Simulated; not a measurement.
# NaI across functionals

```xyz
2
Lattice="0.0000 3.2364 3.2364 3.2364 0.0000 3.2364 3.2364 3.2364 0.0000" Properties=species:S:1:pos:R:3 pbc="T T T"
Na    0.0000    0.0000    0.0000
I     3.2364    3.2364    3.2364
```

Atoms are numbered in the order listed.

The cell is COD entry 9008681, as deposited and not checked against the literature; nothing was relaxed.

No spin–orbit coupling, which matters for the heavy atoms here.

One fixed cell is solved with several functionals by LAPW (all electrons), scalar-relativistically. A positive pressure means that the functional wants a larger cell.

Sampling and basis: a Γ-centred 8×8×8 k mesh, Fermi–Dirac smearing of 0.02 eV, basis error target 1 meV/atom, no spin polarisation.

| setting | P (GPa) | gap over the k mesh and a high-symmetry path (eV) | lowest level at Γ above −25 eV, from the valence-band top or, without a gap, the Fermi level (eV) |
| --- | --- | --- | --- |
| PBE | 0.43 | 3.64 | -22.44 |
| LDA | -1.64 | ? | -22.40 |
| PBEsol | -0.50 | 3.51 | -22.28 |
| r²SCAN | -0.10 | ? | -23.23 |

Question: Give the missing entry: row "LDA", column "gap over the k mesh and a high-symmetry path (eV)".

Answer: 3.33.

Question: What belongs in the row "r²SCAN", column "gap over the k mesh and a high-symmetry path (eV)"?

Answer: 4.43.

Time and hardware: 4 timed runs behind this (inputs of 2 atoms) needed 2.9 to 5.8 s of wall time each, on one thread of Intel Xeon Platinum 8488C (Sapphire Rapids), where recorded. Some hosts were shared, so the times are rough. The program was a development build.
